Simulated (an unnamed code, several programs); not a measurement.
Mg₃ZnO₄ (Cmmm) from a database of computed structures, relaxed with r2SCAN in the unnamed code (plane waves, PAW): space group Cmmm (No. 65), orthorhombic; a = 5.965 Å, b = 8.440 Å, c = 2.987 Å in the conventional setting, 9.40 Å³ an atom. Mg has 6 O at 2.09 Å; Mg has 6 O at 2.11 Å; Zn has 6 O at 2.13 Å; O has 5 Mg at 2.09–2.11 Å and 1 Zn at 2.13 Å; O has 4 Mg at 2.09–2.11 Å and 2 Zn at 2.13 Å. The cell was then scaled with its shape and fractional coordinates held, which makes it stiffer than a relaxed compression. No spin polarisation and no zero-point or thermal motion.

```
V (Å³/atom)  E (meV/atom)
      8.836         20.38
      9.400          0.00
      9.682          4.32
      9.964         16.47
```

Question: Pass a cubic E = c₀ + c₁u + c₂u² + c₃u³, with u = V − 9.470 Å³, through these points.

Answer: c₀ = 0.27, c₁ = +7.760, c₂ = 55.765, c₃ = -10.2746 (meV and Å³).

Question: Where is the minimum, and what bulk modulus follows?

Answer: dE/du = 0 at u = -0.068, so V₀ = 9.40 Å³. B = V₀ d²E/dV² = 9.40 × (2c₂ + 6c₃u) = 9.40 × 115.740 = 1088 meV/Å³, and 1 meV/Å³ is 0.16022 GPa: 174 GPa. A third-order Birch-Murnaghan fit to all five points gives 9.40 Å³ and 173 GPa.

Question: Predict the energy and the pressure at the withheld volume, 9.118 Å³.

Answer: With u = -0.352: E ≈ 4.90 meV and P = −dE/dV ≈ +5.66 GPa. The run gives 4.85 meV and, from its stress, +5.63 GPa.

Time and hardware: 5 of the runs behind this (r2SCAN single point; inputs of 8 atoms) took 7.8 to 9 s of wall time each (median 8.1 s), on 2 threads of Arm Neoverse V1. Launch command: `dft run input.yaml --threads 2 --pin off --max-ram 3686MiB --backend cpu --events-out ev --progress --plain --runs-dir out`. The hosts were shared with other jobs. The unnamed code was a development build.
